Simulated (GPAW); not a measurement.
Zr2AlSi:

```
CELL_PARAMETERS angstrom
3.84949 0.00000 0.00000
0.00000 1.92723 5.09051
0.00000 -1.92723 5.09051
ATOMIC_POSITIONS crystal
Zr 0.50000 0.85629 0.85629
Zr 0.00000 0.14342 0.14342
Si 0.50000 0.57973 0.57973
Al 0.00000 0.42056 0.42056
```

The cell comes from a database or a generator and needn't be the stable form of this composition.

```yaml
Program: GPAW 26.7.0
Task: relaxation of cell and atoms
Functional: PBEsol
Dispersion: D4
Potentials_or_basis: PAW data sets generated in the run's folder for this functional
Cutoff: 600 eV
Basis: pw
k_mesh: 5 × 5 × 5
Occupations: fermi-dirac, width 0.05 eV
Spin: no spin polarisation
```

At the start: pressure -4.8 GPa; volume 18.88 Å³/atom.

Problem. How do energy, volume and symmetry change on relaxing?

Solution. Over 9 steps the energy falls by 14.6 meV/atom and the volume is 18.11 Å³/atom (-4.1 %); space group Amm2 (No. 38, to 0.05 Å).

Step by step:
```
step  energy change (eV)  largest force (eV/Å)  pressure (GPa)  volume (Å³)
   1              0.0000                0.0955           -4.85        75.53
   2             -0.0134                0.0932           -4.14        75.07
   3             -0.0490                0.0729            0.41        72.40
   4             -0.0497                0.0682            0.22        72.49
   5             -0.0548                0.0323           -0.54        72.84
   6             -0.0576                0.0271           -0.63        72.82
   7             -0.0584                0.0253           -0.26        72.60
   8             -0.0585                0.0203           -0.02        72.46
   9             -0.0585                0.0137            0.03        72.44
```

Final structure:
```
CELL_PARAMETERS angstrom
3.83260 0.00000 0.00000
0.00000 1.86776 5.05985
0.00000 -1.86776 5.05985
ATOMIC_POSITIONS crystal
Zr 0.50000 0.85320 0.85320
Zr 0.00000 0.14664 0.14664
Si 0.50000 0.57818 0.57818
Al 0.00000 0.42199 0.42199
```

Caveat: the real-space grid changes only in steps as the cell moves; pairwise dispersion overbinds metals, which lowers pressure and volume.

The PBEsol+D4 cell relaxation behind this (4 atoms in its input) took 7.8 min of wall time on one thread of Arm Neoverse V1. The host was shared, so the time is rough.
